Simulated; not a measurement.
**Cu3TaTe4 (P-43m) by several functionals**

All numbers come from an electronic-structure code. No magnetic order and no zero-point or thermal motion.

Structure: Cu3TaTe4 (P-43m) from a database structure, at its r2SCAN minimum. Space group P-43m (No. 215), cubic; a = 5.962 Å in the conventional setting, 26.48 Å³ an atom. Ta is surrounded by 4 Te at 2.65 Å; Cu is surrounded by 4 Te at 2.60 Å; Te is surrounded by 3 Cu at 2.60 Å and 1 Ta at 2.65 Å.

```cif
data_structure
_symmetry_space_group_name_H-M 'P-43m'
_symmetry_Int_Tables_number 215
_cell_length_a 5.9615
_cell_length_b 5.9615
_cell_length_c 5.9615
_cell_angle_alpha 90.000
_cell_angle_beta 90.000
_cell_angle_gamma 90.000
_cell_volume 211.87
loop_
_atom_site_label
_atom_site_type_symbol
_atom_site_symmetry_multiplicity
_atom_site_Wyckoff_symbol
_atom_site_fract_x
_atom_site_fract_y
_atom_site_fract_z
_atom_site_occupancy
Ta1 Ta 1 a 0.00000 0.00000 0.00000 1
Cu1 Cu 3 d 0.00000 0.50000 0.00000 1
Te1 Te 4 e 0.25641 0.74359 0.74359 1
```

Relaxed lattice by functional, symmetry kept:
```csv
functional,k mesh,a (Å),volume (Å³/atom)
PBE,4×4×4,6.009,27.12
r2SCAN,4×4×4,5.962,26.48
```

On this one geometry the levels give:
```tsv
level	k mesh	gap (eV)	kind	edges	least direct gap (eV)	rough cost
PBE	4×4×4	1.16	indirect	R → X	1.61	100 core-seconds
PBE+SOC	4×4×4	1.07	indirect	R → X	1.60	6 core-minutes
r2SCAN	4×4×4	1.32	indirect	R → X	1.77	60 core-seconds
HSE06	4×4×4	1.79	indirect	R → X	2.28	20 core-minutes
PBE0	4×4×4	2.45	indirect	R → X	2.95	20 core-minutes
```
PBE, PBE+SOC: smearing of 0.02 eV; the others have fixed occupations.
Wave cutoffs: 420 eV, 500 eV (r2SCAN).
Costs come from shared machines and give only the order; PBE's includes the band path. The runs had 4 threads of Arm Neoverse V1, with other jobs on the host.

HSE06 gives an indirect gap of 1.79 eV, from R to X; the least direct gap is 2.28 eV at R–M (0.60 of the way from R). Spin-orbit coupling changes the PBE gap by -0.091 eV, to 1.07 eV; at Γ the threefold valence level splits into a fourfold and a twofold level 0.083 eV apart, the fourfold one on top.

r2SCAN covers 25 % of the step from PBE to HSE06. For gaps to 0.1 eV, spin-orbit coupling (up to 0.091 eV on PBE's least or direct gap) is at the margin. All these functionals give a gap of the same kind, indirect.

Only the levels marked +SOC include spin-orbit coupling.

The meshes of the hybrids are coarse, so their gaps aren't converged to the digits shown.
